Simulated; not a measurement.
## TiAs: relaxation of cell and atoms with PBEsol+D3(BJ)

TiAs:

```xyz
4
Lattice="3.6802 0.0000 0.0000 -1.8401 3.1871 0.0000 0.0000 0.0000 6.0237" Properties=species:S:1:pos:R:3 pbc="T T T"
As    0.0000    2.1248    1.5059
As    1.8401    1.0624    4.5178
Ti    0.0000    0.0000    0.0000
Ti    0.0000    0.0000    3.0118
```

The cell is a database's computed one.

| Property | Result |
| --- | --- |
| Program | unnamed code |
| Task | relaxation of cell and atoms |
| Functional | PBEsol |
| Dispersion | D3(BJ) |
| Potentials or basis | all-electron LAPW, scalar-relativistic |
| Basis error allowed | 0.002 eV/atom |
| k mesh | 8 × 8 × 5 |
| Occupations | gaussian, width 0.01 eV |
| Spin | no spin polarisation |

| Quantity | Value |
| --- | --- |
| Relaxed volume | 16.35 Å³/atom |
| Relaxed cell | a = 3.507 Å, b = 3.507 Å, c = 6.138 Å, α = 90.00°, β = 90.00°, γ = 120.00° |
| Space group after relaxing (to 0.05 Å) | P6_3/mmc (No. 194) |
| Energy gained by relaxing | 40.7 meV/atom |
| Ionic steps | 6 |
| Pressure after relaxing | 0.0 GPa |

Step by step:
```csv
step,energy change (eV),largest force (eV/Å),volume (Å³)
1,0.0000,0.0000,70.65
2,-0.1313,0.0000,64.08
3,-0.1587,0.0000,65.68
4,-0.1624,0.0000,65.43
5,-0.1625,0.0000,65.38
6,-0.1626,0.0000,65.38
```

Final structure:
```cif
data_structure
_symmetry_space_group_name_H-M 'P 1'
_symmetry_Int_Tables_number 1
_cell_length_a 3.5072
_cell_length_b 3.5072
_cell_length_c 6.1378
_cell_angle_alpha 90.000
_cell_angle_beta 90.000
_cell_angle_gamma 120.000
_cell_volume 65.38
loop_
_atom_site_label
_atom_site_type_symbol
_atom_site_fract_x
_atom_site_fract_y
_atom_site_fract_z
_atom_site_occupancy
As1 As 0.33333 0.66667 0.25000 1
As2 As 0.66667 0.33333 0.75000 1
Ti1 Ti 0.00000 0.00000 0.00000 1
Ti2 Ti 0.00000 0.00000 0.50000 1
```

Run time: 47 s on 2 threads of Arm Neoverse V2 (shared host), peak memory 0.42 GiB.
